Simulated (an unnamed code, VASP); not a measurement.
# AlAu in VASP and in the unnamed code

POSCAR

```
AlAu
1.0
    3.2239420000      0.0000000000      0.0000000000
    0.0000000000      3.2239420000      0.0000000000
    0.0000000000      0.0000000000      3.2239420000
Al Au
1 1
Direct
    0.0250000000      0.0250000000      0.0250000000
    0.4750000000      0.4750000000      0.4750000000
```

Contents of INCAR.step1:

```
  PREC = Accurate
  ENCUT = 520
  ISMEAR = -1
  SIGMA = 0.05
  LREAL = F
  LASPH = T
  NELM = 60
  NBANDS = 14
  GGA = PE
  ALGO = Normal
  EDIFF = 1E-4
  LWAVE = T
  LCHARG = F
```

Contents of INCAR.step2:

```
  PREC = Accurate
  ENCUT = 520
  EDIFF = 1E-8
  ISMEAR = -1
  SIGMA = 0.05
  LREAL = F
  LASPH = T
  NELM = 60
  ALGO = Normal
  ISIF = 2
  LWAVE = F
  LCHARG = F
  METAGGA = R2SCAN
  LMIXTAU = T
  LEFG = T
  NBANDS = 14
  ISTART = 1
```

File KPOINTS:

```
Automatic mesh
0
Gamma
  9 9 9
```

Input for the unnamed code:

```yaml
crystal:
  lattice:
    - [3.223942, 0.0, 0.0]
    - [0.0, 3.223942, 0.0]
    - [0.0, 0.0, 3.223942]
  atoms:
    - { symbol: Al, position: [0.025, 0.025, 0.025] }
    - { symbol: Au, position: [0.475, 0.475, 0.475] }
kpoints:
  mp_grid: { grid: [9, 9, 9] }
scf:
  occupations: { method: fermi_dirac, width: 0.05 }
hamiltonian:
  xc: r2scan
  pseudopotentials: { kind: paw }
output:
  forces: true
  stress: true
  eigenvalues: true
  efg: { contact_densities: true }
  populations: true
```

Change from the starting cell: shortest bond scaled by 1.1, PAW files.

Alike in both runs: task electric field gradients; functional r2SCAN; k mesh 9 × 9 × 9; occupations fermi-dirac, width 0.05 eV; no spin polarisation.

```csv
,VASP,unnamed code
version,VASP 6.6.1,unnamed code
potentials or method,"VASP PAW PBE potentials, release 64 (Al, Au)","PAW with the unnamed code's default frozen-core files, scalar-relativistic"
plane-wave cutoff (eV),520,500
valence electrons in the cell,14,22
```

The unnamed code gave:

| Property | Result |
| --- | --- |
| pressure (GPa) | -1.9 |
| largest component of the traceless stress (GPa) | 2.27 |
| rms of the force components (eV/Å) | 0.370 |
| Vzz of the field gradient on the site that differs most (V/Å²) | 13.6 |

Question: Which values does VASP return?

Answer: Pressure (GPa): -2.1; largest component of the traceless stress (GPa): 2.27; rms of the force components (eV/Å): 0.368; Vzz of the field gradient on the site that differs most (V/Å²): -3.6.

Atom by atom the forces differ by 0.002 eV/Å (rms over components). The two sets of potentials don't hold the same shells in valence. The unnamed code warned: «gradients_without_spin_orbit».

Caveats: the PAW data sets were made with another functional, which shifts forces and pressure a little (VASP). The runs have no spin-orbit coupling, so splittings on Au are missing.

How long it took:

- unnamed code: 9.9 s of wall time on 1 thread of an Arm Neoverse V2, started by `dft run input.yaml --threads 1 --pin off --max-ram 2048MiB --backend cpu --events-out ev --progress --plain --runs-dir out`.

Each time is that of a single run on a shared host, so it is rough. A time includes anything else that the run computed. The unnamed code was a development build.
